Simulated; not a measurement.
**InGaP2: a strain scan**

The task, for InGaP2: see how energy and stress answer to the strain pattern (1, -1, 0, 0, 0, 0).

Computed with an electronic-structure code (DFT PBE, scalar-relativistic, plane waves, PAW, unless a step's input says otherwise).

## Step 1: Starting point

It takes space group R3m (No. 160, trigonal). Conventional cell: a = 4.055 Å, b = 4.055 Å, c = 19.903 Å, α = 90.00°, β = 90.00°, γ = 120.00°. In (site symmetry 3m) has 4 P at 2.52 to 2.58 Å as nearest neighbours. Ga (site symmetry 3m) has 4 P at 2.38 to 2.45 Å as nearest neighbours. Around P (site symmetry 3m) lie 1 Ga at 2.38 Å and 3 In at 2.52 Å. P (site symmetry 3m) is surrounded by 3 Ga at 2.45 Å and 1 In at 2.58 Å.

Coordinates:

```
CELL_PARAMETERS angstrom
2.02737 1.17050 6.63434
-2.02737 1.17050 6.63434
0.00000 -2.34101 6.63434
ATOMIC_POSITIONS crystal
In 0.50025 0.50025 0.50025
Ga 0.00022 0.00022 0.00022
P 0.11958 0.11958 0.11958
P 0.62996 0.62996 0.62996
```

It goes back to an entry of the Materials Project, which need not be the stable form.

The cell is taken as given, not relaxed at this level.

## Step 2: Setting up a strain scan

The cell is strained by ε times the Voigt pattern (1, -1, 0, 0, 0, 0) (xx, yy, zz, yz, xz, xy; engineering shear), with fractional coordinates fixed (clamped ions). The stress on the pattern is the sum of the stress components weighted by it, tension positive.

## Step 3: Point ε = -0.1500

input.yaml reads:

```yaml
crystal:
  lattice:
    - [1.7232660003, 1.3460791795, 6.6343427726]
    - [-1.7232660003, 1.3460791795, 6.6343427726]
    - [0.0, -2.692158359, 6.6343427726]
  atoms:
    - { symbol: In, position: [0.500247, 0.500247, 0.500247] }
    - { symbol: Ga, position: [0.000219, 0.000219, 0.000219] }
    - { symbol: P, position: [0.119575, 0.119575, 0.119575] }
    - { symbol: P, position: [0.629958, 0.629958, 0.629958] }
basis:
  ecutwfc: 420
kpoints:
  mp_grid: { grid: [12, 12, 12] }
hamiltonian:
  xc: pbe
scf:
  occupations: { method: gaussian, width: 0.2 }
output:
  forces: true
  stress: true
  eigenvalues: true
```

Launch:

```sh
$ dft run input.yaml --threads 1 --pin off --max-ram 2560MiB --backend cpu --events-out ev --progress --plain --runs-dir out
```

Standard output, shortened:

```text
Warning: RAYON_NUM_THREADS=1 ignored (pool sized by the plan → 1); use --threads N
[...]
Pseudopotentials: kind: paw
Pseudopotential: In, paw, valence charge 13, recommended cutoff 420 eV (normal), In.paw
Pseudopotential: Ga, paw, valence charge 13, recommended cutoff 420 eV (normal), Ga.paw
Pseudopotential: P, paw, valence charge 5, recommended cutoff 420 eV (normal), P.paw
Functional definition: PBE
[...]
Crystal: 4 atoms, lattice volume = 92.336 Å³
Basis set: ecut = 420 eV, 1807 PW (Γ), FFT grids on a1−a2, a1−a3, a1, exchange–correlation on 48×60×96 points (8 copies of the dense FFT grid, shifted against one another)
Bands: 22, of which v1, the nominal top of the filled ones, is band 18 counted from 1 (17 counted from 0)
Symmetry: 2 space group operations
Space group: Cm (ITA 8), of the structure as read, at distance tolerance 4.5e-5 Å
k-points: 476 of 1728 (time reversal used)
[...]
SCF iter   1: F=—  HF=-10892.004581 eV  |F-HF|=—  |Δ(HF+E_count)|=         —  Δρ=2.10e-3  dr2=7.04e-3  ethr=1.77e-3  ⟨swp⟩=6.3  Hψ=53558  notcnv=0
[...]
SCF iter   7: F=-10891.999486 eV  HF=-10891.999486 eV  |F-HF|=8.80e-9  |Δ(HF+E_count)|=   9.48e-8  Δρ=3.21e-6  dr2=7.37e-9  ethr=2.78e-10  ⟨swp⟩=8.2  Hψ=54983  notcnv=0
[...]
SCF converged after 7 iterations
Free energy (F): -10891.999486 eV
[...]
E sigma→0 (E₀):  -10891.992780 eV
Entropy (-TS):   -0.013410 eV (-3.353 meV/atom)
Fermi energy:    7.583012 eV
[...]
--- Forces (eV/Å), atoms counted from 1 ---
  atom   1  In     0.00000000    -1.85228185     0.98147701
  atom   2  Ga     0.00000000    -0.44825886     0.24534731
  atom   3  P      0.00000000     1.83613158    -0.87507314
  atom   4  P      0.00000000     0.46441805    -0.35173721
[...]
--- Stress (GPa, compression-positive) ---
       22.363694       0.000000       0.000000
        0.000000      -5.870613      -4.678107
        0.000000      -4.678107       0.860866
  P = ⅓ Tr σ = 5.7846 GPa (57.846 kbar)
--- Band table (eV; the first three rows and the last of 476) ---
  k-point 0: bands = ["-7.7784", "-7.6887", "-7.6746", "-7.6358", "-7.6129", "-7.6088", "-7.4904", "-7.4392", "-7.3627", "-7.3068", "-5.1005", "-3.3519", "0.5542", "5.0257", "5.6827", "6.3183", "6.9423", "7.0184", "7.3045", "7.9897", "9.8200", "11.8787"]
[...]
```

Wall time 1.7 min (1 thread of Intel Xeon at 2.70GHz, shared host); peak memory 1 GiB.

## Step 4: ε = 0.1125

input.yaml: that of step 3 with these lines changed.

```diff
@@ -2,5 +2,5 @@
   lattice:
-    - [1.7232660003, 1.3460791795, 6.6343427726]
-    - [-1.7232660003, 1.3460791795, 6.6343427726]
-    - [0.0, -2.692158359, 6.6343427726]
+    - [2.2554510887, 1.0388219755, 6.6343427726]
+    - [-2.2554510887, 1.0388219755, 6.6343427726]
+    - [0.0, -2.077643951, 6.6343427726]
   atoms:
```

Launch:

```sh
$ dft run input.yaml --threads 1 --pin off --max-ram 2560MiB --backend cpu --events-out ev --progress --plain --runs-dir out
```

Standard output, shortened:

```text
Warning: RAYON_NUM_THREADS=1 ignored (pool sized by the plan → 1); use --threads N
[...]
[... 5 set-up lines as earlier in the session ...]
[...]
Crystal: 4 atoms, lattice volume = 93.266 Å³
Basis set: ecut = 420 eV, 1843 PW (Γ), FFT grids on a1−a3, a2−a3, a3, exchange–correlation on 54×54×96 points (8 copies of the dense FFT grid, shifted against one another)
Bands: 22, of which v1, the nominal top of the filled ones, is band 18 counted from 1 (17 counted from 0)
[... 2 set-up lines as earlier in the session ...]
k-points: 476 of 1728 (time reversal used)
[...]
SCF iter   1: F=—  HF=-10892.552290 eV  |F-HF|=—  |Δ(HF+E_count)|=         —  Δρ=1.69e-3  dr2=6.40e-3  ethr=1.77e-3  ⟨swp⟩=6.1  Hψ=54466  notcnv=0
[...]
SCF iter   9: F=-10892.547799 eV  HF=-10892.547799 eV  |F-HF|=8.26e-10  |Δ(HF+E_count)|=   8.77e-8  Δρ=3.70e-6  dr2=1.46e-8  ethr=2.78e-10  ⟨swp⟩=7.4  Hψ=49517  notcnv=0
[...]
SCF converged after 9 iterations
Free energy (F): -10892.547799 eV
[...]
E sigma→0 (E₀):  -10892.547212 eV
Entropy (-TS):   -0.001174 eV (-0.294 meV/atom)
Fermi energy:    6.989693 eV
[...]
--- Forces (eV/Å), atoms counted from 1 ---
  atom   1  In     0.00000000     2.50093354     0.78571857
  atom   2  Ga     0.00000000     1.50005435     0.41810319
  atom   3  P      0.00000000    -2.48226318    -0.74757870
  atom   4  P      0.00000000    -1.51872513    -0.45622089
[...]
--- Stress (GPa, compression-positive) ---
       -8.030741       0.000000       0.000000
        0.000000      18.565119       7.229855
        0.000000       7.229853       1.177703
  P = ⅓ Tr σ = 3.9040 GPa (39.040 kbar)
--- Band table (eV; the first three rows and the last of 476) ---
[... band rows left out ...]
[...]
```

It took 1.7 min on 1 thread of Intel Xeon at 2.70GHz, shared host; peak memory 1 GiB.

## Step 5: ε = -0.0750

input.yaml: that of step 4 with these lines changed.

```diff
@@ -2,5 +2,5 @@
   lattice:
-    - [2.2554510887, 1.0388219755, 6.6343427726]
-    - [-2.2554510887, 1.0388219755, 6.6343427726]
-    - [0.0, -2.077643951, 6.6343427726]
+    - [1.8753188827, 1.2582914069, 6.6343427726]
+    - [-1.8753188827, 1.2582914069, 6.6343427726]
+    - [0.0, -2.5165828138, 6.6343427726]
   atoms:
```

Launch:

```sh
$ dft run input.yaml --threads 1 --pin off --max-ram 2560MiB --backend cpu --events-out ev --progress --plain --runs-dir out
```

Standard output, shortened:

```text
Warning: RAYON_NUM_THREADS=1 ignored (pool sized by the plan → 1); use --threads N
[...]
[... 5 set-up lines as earlier in the session ...]
[...]
Crystal: 4 atoms, lattice volume = 93.930 Å³
Basis set: ecut = 420 eV, 1841 PW (Γ), FFT grids on a1−a2, a1−a3, a1, exchange–correlation on 54×60×96 points (8 copies of the dense FFT grid, shifted against one another)
Bands: 22, of which v1, the nominal top of the filled ones, is band 18 counted from 1 (17 counted from 0)
[... 2 set-up lines as earlier in the session ...]
k-points: 476 of 1728 (time reversal used)
[...]
SCF iter   1: F=—  HF=-10893.069749 eV  |F-HF|=—  |Δ(HF+E_count)|=         —  Δρ=1.59e-3  dr2=6.98e-3  ethr=1.77e-3  ⟨swp⟩=6.1  Hψ=52709  notcnv=0
[...]
SCF iter   9: F=-10893.064146 eV  HF=-10893.064146 eV  |F-HF|=1.57e-8  |Δ(HF+E_count)|=   1.29e-7  Δρ=4.14e-6  dr2=2.20e-8  ethr=2.78e-10  ⟨swp⟩=7.5  Hψ=50816  notcnv=0
[...]
SCF converged after 9 iterations
Free energy (F): -10893.064146 eV
[...]
E sigma→0 (E₀):  -10893.063771 eV
Entropy (-TS):   -0.000749 eV (-0.187 meV/atom)
Fermi energy:    7.232670 eV
[...]
--- Forces (eV/Å), atoms counted from 1 ---
  atom   1  In     0.00000000    -0.95803453     0.29452951
  atom   2  Ga     0.00000000    -0.25182977     0.10915341
  atom   3  P      0.00000000     0.94070116    -0.24818726
  atom   4  P      0.00000000     0.26914335    -0.15548840
[...]
--- Stress (GPa, compression-positive) ---
       10.131145       0.000000       0.000000
        0.000000      -5.763904      -2.538294
        0.000000      -2.538293       0.333802
  P = ⅓ Tr σ = 1.5670 GPa (15.670 kbar)
--- Band table (eV; the first three rows and the last of 476) ---
[... band rows left out ...]
[...]
```

Wall time 87 s (1 thread of Intel Xeon at 2.70GHz, shared host); peak memory 1 GiB.

## Step 6: ε = 0.0375

input.yaml: that of step 5 with these lines changed.

```diff
@@ -2,5 +2,5 @@
   lattice:
-    - [1.8753188827, 1.2582914069, 6.6343427726]
-    - [-1.8753188827, 1.2582914069, 6.6343427726]
-    - [0.0, -2.5165828138, 6.6343427726]
+    - [2.1033982063, 1.126609748, 6.6343427726]
+    - [-2.1033982063, 1.126609748, 6.6343427726]
+    - [0.0, -2.2532194961, 6.6343427726]
   atoms:
```

Launch:

```sh
$ dft run input.yaml --threads 1 --pin off --max-ram 2560MiB --backend cpu --events-out ev --progress --plain --runs-dir out
```

Standard output, shortened:

```text
[...]
SCF converged after 7 iterations
Free energy (F): -10893.330532 eV
[...]
E sigma→0 (E₀):  -10893.330490 eV
Entropy (-TS):   -0.000084 eV (-0.021 meV/atom)
Fermi energy:    7.019032 eV
[...]
--- Forces (eV/Å), atoms counted from 1 ---
  atom   1  In     0.00000000     0.64039247     0.13296592
  atom   2  Ga     0.00000000     0.29612586     0.03193970
  atom   3  P      0.00000000    -0.63373797    -0.08199335
  atom   4  P      0.00000000    -0.30279858    -0.08293440
[...]
--- Stress (GPa, compression-positive) ---
       -3.556733       0.000000       0.000000
        0.000000       4.793418       1.774853
        0.000000       1.774853       0.205883
  P = ⅓ Tr σ = 0.4809 GPa (4.809 kbar)
--- Band table (eV; the first three rows and the last of 476) ---
  k-point 0: bands = ["-8.0322", "-7.9711", "-7.9709", "-7.9160", "-7.9081", "-7.5757", "-7.5035", "-7.5025", "-7.3672", "-7.3625", "-5.1500", "-3.3629", "0.5742", "5.4205", "5.5885", "6.4657", "6.5501", "6.7266", "7.2038", "8.2036", "10.1995", "10.4034"]
[...]
```

Wall time 92 s (1 thread of Intel Xeon at 2.70GHz, shared host); peak memory 1 GiB.

## Step 7: At ε = 0.1500

input.yaml: that of step 6 with these lines changed.

```diff
@@ -2,5 +2,5 @@
   lattice:
-    - [2.1033982063, 1.126609748, 6.6343427726]
-    - [-2.1033982063, 1.126609748, 6.6343427726]
-    - [0.0, -2.2532194961, 6.6343427726]
+    - [2.3314775299, 0.9949280892, 6.6343427726]
+    - [-2.3314775299, 0.9949280892, 6.6343427726]
+    - [0.0, -1.9898561784, 6.6343427726]
   atoms:
```

Launch:

```sh
$ dft run input.yaml --threads 1 --pin off --max-ram 2560MiB --backend cpu --events-out ev --progress --plain --runs-dir out
```

Standard output, shortened:

```text
[...]
SCF converged after 9 iterations
Free energy (F): -10891.806263 eV
[...]
E sigma→0 (E₀):  -10891.804008 eV
Entropy (-TS):   -0.004510 eV (-1.127 meV/atom)
Fermi energy:    7.062582 eV
[...]
--- Forces (eV/Å), atoms counted from 1 ---
  atom   1  In     0.00000000     3.84523758     1.46100501
  atom   2  Ga     0.00000000     2.55157733     0.83769179
  atom   3  P     -0.00000000    -3.82117399    -1.42397191
  atom   4  P     -0.00000000    -2.57565542    -0.87471022
[...]
--- Stress (GPa, compression-positive) ---
       -8.779444       0.000000      -0.000000
        0.000000      27.912371      11.380998
       -0.000000      11.380997       2.395113
  P = ⅓ Tr σ = 7.1760 GPa (71.760 kbar)
--- Band table (eV; the first three rows and the last of 476) ---
  k-point 0: bands = ["-7.9751", "-7.8463", "-7.8258", "-7.7782", "-7.7364", "-7.7335", "-7.4962", "-7.4575", "-7.3177", "-7.2834", "-5.0396", "-3.2897", "0.6314", "5.8181", "5.8472", "6.5201", "6.6774", "6.8084", "7.4857", "8.0180", "9.9497", "10.2684"]
[...]
```

Wall time 1.9 min (1 thread of Intel Xeon at 2.70GHz, shared host); peak memory 1 GiB.

## Step 8: Point ε = -0.1125

input.yaml: that of step 7 with these lines changed.

```diff
@@ -2,5 +2,5 @@
   lattice:
-    - [2.3314775299, 0.9949280892, 6.6343427726]
-    - [-2.3314775299, 0.9949280892, 6.6343427726]
-    - [0.0, -1.9898561784, 6.6343427726]
+    - [1.7992924415, 1.3021852932, 6.6343427726]
+    - [-1.7992924415, 1.3021852932, 6.6343427726]
+    - [0.0, -2.6043705864, 6.6343427726]
   atoms:
```

Launch:

```sh
$ dft run input.yaml --threads 1 --pin off --max-ram 2560MiB --backend cpu --events-out ev --progress --plain --runs-dir out
```

Standard output, shortened:

```text
Warning: RAYON_NUM_THREADS=1 ignored (pool sized by the plan → 1); use --threads N
[...]
[... 5 set-up lines as earlier in the session ...]
[...]
Crystal: 4 atoms, lattice volume = 93.266 Å³
Basis set: ecut = 420 eV, 1803 PW (Γ), FFT grids on a1−a2, a1−a3, a1, exchange–correlation on 50×60×96 points (8 copies of the dense FFT grid, shifted against one another)
Bands: 22, of which v1, the nominal top of the filled ones, is band 18 counted from 1 (17 counted from 0)
[... 2 set-up lines as earlier in the session ...]
k-points: 476 of 1728 (time reversal used)
[...]
SCF iter   1: F=—  HF=-10892.620779 eV  |F-HF|=—  |Δ(HF+E_count)|=         —  Δρ=1.83e-3  dr2=8.66e-3  ethr=1.77e-3  ⟨swp⟩=6.2  Hψ=53201  notcnv=0
[...]
SCF iter   9: F=-10892.614662 eV  HF=-10892.614662 eV  |F-HF|=6.55e-9  |Δ(HF+E_count)|=   9.21e-8  Δρ=4.05e-6  dr2=2.45e-8  ethr=2.78e-10  ⟨swp⟩=7.5  Hψ=50158  notcnv=0
[...]
SCF converged after 9 iterations
Free energy (F): -10892.614662 eV
[...]
E sigma→0 (E₀):  -10892.612444 eV
Entropy (-TS):   -0.004437 eV (-1.109 meV/atom)
Fermi energy:    7.434964 eV
[...]
--- Forces (eV/Å), atoms counted from 1 ---
  atom   1  In     0.00000000    -1.37359834     0.57086055
  atom   2  Ga     0.00000000    -0.31139282     0.20775298
  atom   3  P      0.00000000     1.34837524    -0.51700393
  atom   4  P      0.00000000     0.33659496    -0.26160524
[...]
--- Stress (GPa, compression-positive) ---
       16.441322      -0.000000       0.000000
       -0.000000      -6.859702      -3.583369
        0.000000      -3.583367       0.557009
  P = ⅓ Tr σ = 3.3795 GPa (33.795 kbar)
--- Band table (eV; the first three rows and the last of 476) ---
[... band rows left out ...]
[...]
```

It took 98 s on 1 thread of Intel Xeon at 2.70GHz, shared host; peak memory 1 GiB.

## Step 9: At ε = 0.0750

input.yaml: that of step 8 with these lines changed.

```diff
@@ -2,5 +2,5 @@
   lattice:
-    - [1.7992924415, 1.3021852932, 6.6343427726]
-    - [-1.7992924415, 1.3021852932, 6.6343427726]
-    - [0.0, -2.6043705864, 6.6343427726]
+    - [2.1794246475, 1.0827158617, 6.6343427726]
+    - [-2.1794246475, 1.0827158617, 6.6343427726]
+    - [0.0, -2.1654317235, 6.6343427726]
   atoms:
```

Launch:

```sh
$ dft run input.yaml --threads 1 --pin off --max-ram 2560MiB --backend cpu --events-out ev --progress --plain --runs-dir out
```

Standard output, shortened:

```text
[...]
SCF converged after 7 iterations
Free energy (F): -10893.045904 eV
[...]
E sigma→0 (E₀):  -10893.045805 eV
Entropy (-TS):   -0.000198 eV (-0.049 meV/atom)
Fermi energy:    7.030248 eV
[...]
--- Forces (eV/Å), atoms counted from 1 ---
  atom   1  In     0.00000000     1.45458089     0.36121427
  atom   2  Ga     0.00000000     0.77514881     0.16316925
  atom   3  P      0.00000000    -1.44185458    -0.31634182
  atom   4  P      0.00000000    -0.78790474    -0.20805331
[...]
--- Stress (GPa, compression-positive) ---
       -6.257339       0.000000       0.000000
        0.000000      10.901459       4.114761
        0.000000       4.114762       0.512137
  P = ⅓ Tr σ = 1.7188 GPa (17.188 kbar)
--- Band table (eV; the first three rows and the last of 476) ---
  k-point 0: bands = ["-8.0127", "-7.9390", "-7.9388", "-7.8876", "-7.8694", "-7.6115", "-7.4954", "-7.4861", "-7.3602", "-7.3460", "-5.1311", "-3.3514", "0.5814", "5.4649", "5.6791", "6.4711", "6.5520", "6.7237", "7.2652", "8.1209", "10.0314", "10.3299"]
[...]
```

Run time: 82 s. Hardware: 1 thread of Intel Xeon at 2.70GHz, shared host; peak memory 1 GiB.

## Step 10: The scan collected

Collected from the runs (energy zero: the undisturbed cell):

| ε | ΔE (meV/atom) | stress on the pattern (GPa) | pressure (GPa) | gap on the mesh (eV) |
| --- | --- | --- | --- | --- |
| -0.1500 | 355.7 | -28.23 | 5.8 | 0.00 |
| -0.1125 | 201.9 | -23.30 | 3.4 | 0.00 |
| -0.0750 | 89.6 | -15.90 | 1.6 | 0.00 |
| 0.0000 | 0.0 | 0.00 | 0.1 | 0.55 |
| 0.0375 | 23.0 | 8.35 | 0.5 | 0.48 |
| 0.0750 | 94.1 | 17.16 | 1.7 | 0.49 |
| 0.1125 | 218.7 | 26.60 | 3.9 | 0.00 |
| 0.1500 | 404.0 | 36.69 | 7.2 | 0.00 |

Where the gap reads zero, the mesh chosen for the insulator is on the coarse side.

## Step 11: Outcome

| quantity | value |
| --- | --- |
| slope of the stress at ε = 0, from the points at -0.0750, 0 and 0.0375 | 219 GPa |

**Reading.** Cutoff, mesh or smearing here differ from converged choices, so read the numbers with care. The slope of the stress at zero strain, 219 GPa, estimates C11 + C22 − 2 C12 with clamped ions in this Cartesian frame; letting the atoms relax could not make it stiffer. The step is wide, so higher orders mix in. The undisturbed cell stays the lowest of the sampled points. The gap on the mesh, 0.55 eV at the start, reads zero at ε = -0.1500.

Counted by bands, a gap of 0.19 eV stays open on the mesh in one run that reads as metallic: the smearing reaches across it.
